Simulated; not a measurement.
## LiCl (Fm-3m): r²SCAN against LDA and PBEsol

```
CELL_PARAMETERS angstrom
0.00000 2.55620 2.55620
2.55620 0.00000 2.55620
2.55620 2.55620 0.00000
ATOMIC_POSITIONS crystal
Li 0.00000 0.00000 0.00000
Cl 0.50000 0.50000 0.50000
```

This cell (16.70 Å³ an atom) was relaxed by PAW under r²SCAN, and each functional gets its own cell relaxed so. Quantity: elastic moduli (Hill averages, relaxed ions; θ_D from sound speeds over directions).

Runs: (1) r²SCAN, all-electron LAPW, scalar-relativistic; k mesh 8×8×8, strains of ±0.003, fixed occupations, basis error target 0.5 meV/atom. (2) LDA, all-electron LAPW, scalar-relativistic; k mesh 8×8×8, strains of ±0.003, fixed occupations, basis error target 1 meV/atom. (3) PBEsol, all-electron LAPW, scalar-relativistic; k mesh 8×8×8, strains of ±0.003, fixed occupations, basis error target 1 meV/atom.

Under r²SCAN: B = 34.8 GPa, G = 23.9 GPa, C11 = 60.7 GPa, C44 = 27.5 GPa, ν = 0.220, θ_D = 433 K.

Which way does LDA move the volume, and by how much?

a = 4.964 Å, 15.29 Å³ an atom: 8.5 % smaller.

What does LDA give for these quantities?

```tsv
quantity	r²SCAN	LDA	change
B	34.8 GPa	41.0 GPa	+18 %
G	23.9 GPa	27.7 GPa	+16 %
C11	60.7 GPa	76.6 GPa	+26 %
C44	27.5 GPa	28.3 GPa	+3 %
ν	0.220	0.224	+2 %
θ_D	433 K	460 K	+6 %
```

Which way does PBEsol move the volume, and by how much?

a = 5.063 Å, 16.22 Å³ an atom: 2.9 % smaller.

What does PBEsol give for these quantities?

| quantity | r²SCAN | PBEsol | change |
| --- | --- | --- | --- |
| B | 34.8 GPa | 35.1 GPa | +1 % |
| G | 23.9 GPa | 23.8 GPa | under 1 % |
| C11 | 60.7 GPa | 63.5 GPa | +5 % |
| C44 | 27.5 GPa | 25.6 GPa | -7 % |
| ν | 0.220 | 0.224 | +2 % |
| θ_D | 433 K | 431 K | under 1 % |

Wall times with 2 atoms in the input: LDA elastic-constant run, 11 s on one thread of Intel Xeon 6975P-C (Granite Rapids); PBEsol elastic-constant run, 31 s on one thread of Arm Neoverse N1; r2SCAN elastic-constant run, 62 s on one thread of Arm Neoverse V1. Launch command: `dft run input.yaml --threads 1 --pin off --max-ram 2560MiB --backend cpu --events-out ev --progress --plain --runs-dir out`. This isn't a like-for-like benchmark. The hosts were shared, and the program was a development build.
